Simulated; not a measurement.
Crystal: WSeS, a slab with vacuum.

```
CELL_PARAMETERS angstrom
3.24783 0.00000 0.00000
-1.62392 2.81270 0.00000
0.00000 0.00000 22.77338
ATOMIC_POSITIONS crystal
W 0.33333 0.66667 0.45132
W 0.00000 0.00000 0.15055
Se 0.00000 0.00000 0.37720
Se 0.00000 0.00000 0.52538
S 0.33333 0.66667 0.21810
S 0.33333 0.66667 0.08305
```

Base run:

| Quantity | Value |
| --- | --- |
| Program | unnamed code |
| Functional | LDA |
| Potentials or basis | built-in PAW |
| Cutoff | 420 eV |
| Density cutoff | 1680 eV |
| k mesh | 9 × 9 × 2 |
| Occupations | fermi-dirac, width 0.05 eV |
| Spin | no spin polarisation |

Its results: band gap on the k mesh 0.79 eV, direct; largest force 0.398 eV/Å.

The run is repeated on the same cell with these changes: functional from LDA to r2SCAN; cutoff from 420 eV to 500 eV; density cutoff from 1680 eV to 2000 eV. What comes out?

Band gap on the k mesh 0.88 eV, direct; largest force 0.028 eV/Å.

Caveats: spin-orbit coupling is left out, which moves the levels of the heavy elements; the PAW data sets come from PBE, with cores solved anew for the run's functional, which leaves a small shift of forces and pressure.

Not every run made on this cell is shown here.

Wall-clock times with 6 atoms in the input: LDA band structure, 72 s on 2 threads of AMD EPYC 7R13 (Zen 3); r2SCAN band structure, 79 s on 2 threads of AMD EPYC 7R43 (Zen 3). The times give a sense of scale, and aren't a controlled comparison. The hosts were shared, so the times are rough. The program was a development build.
